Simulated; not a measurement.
Hf3N4: energy along a strain

Hf3N4, R-3m, a = 3.385 Å, c = 24.947 Å. The structure is a Materials Project entry; whether it is the stable form wasn't checked. The program: PBEsol, PAW, 420 eV, Γ-centred 12×12×12 mesh on 7 atoms, Gaussian smearing 0.05 eV; no spin polarisation. Cell vectors (Å): 1.692 0.977 8.316; -1.692 0.977 8.316; 0.000 -1.954 8.316. The cell is strained by x per cent times the pattern (0 0 1 0 0 0) in the order xx yy zz yz xz xy (engineering shears), with fractional coordinates held. y is the free energy over the start, V0 = 11.785 Å³/atom.

| x (%) | y (meV/atom) |
| --- | --- |
| -6.00 | ? |
| -4.50 | 25.08 |
| -3.00 | 10.82 |
| 0.00 | 0.00 |
| 1.50 | 2.48 |
| 4.50 | 21.16 |
| 6.00 | 36.62 |

Fit y = c2 x² + c3 x³ to the other rows, get the stiffness along the pattern, and predict the missing energy.

Least squares on the rows shown. y = 1.1427 x² − 0.021055 x³. The clamped-ion stiffness p·C·p = 2 × 11.43 eV × 160.2 / 11.785 Å³ = 311 GPa, which is C33 in these axes. At x = -6.00 the fit asked for gives 45.69 meV/atom. The run gave 45.97 meV/atom, so the fit is 0.28 meV/atom too low, 0.61 % of the span of the series, against an rms of 0.04 meV/atom on the fitted rows. The row lies outside the fitted range. With a term in x⁴ added, a fit to the same known rows predicts 45.92 meV/atom, so most of the miss is curvature that the known rows already hold.

Spin–orbit coupling is left out, which can shift energies with elements as heavy as these.

Cost: 7 of the runs behind this (PBEsol single point; inputs of 7 atoms) needed 36 to 70 s of wall time each (median 52 s), on 2 threads of Arm Neoverse V2 or Intel Xeon at 2.5 GHz (Skylake/Cascade Lake). Launch command: `dft run input.yaml --threads 2 --pin off --max-ram 5120MiB --backend cpu --events-out ev --progress --plain --runs-dir out`. The hosts were shared, and the program was a development build.
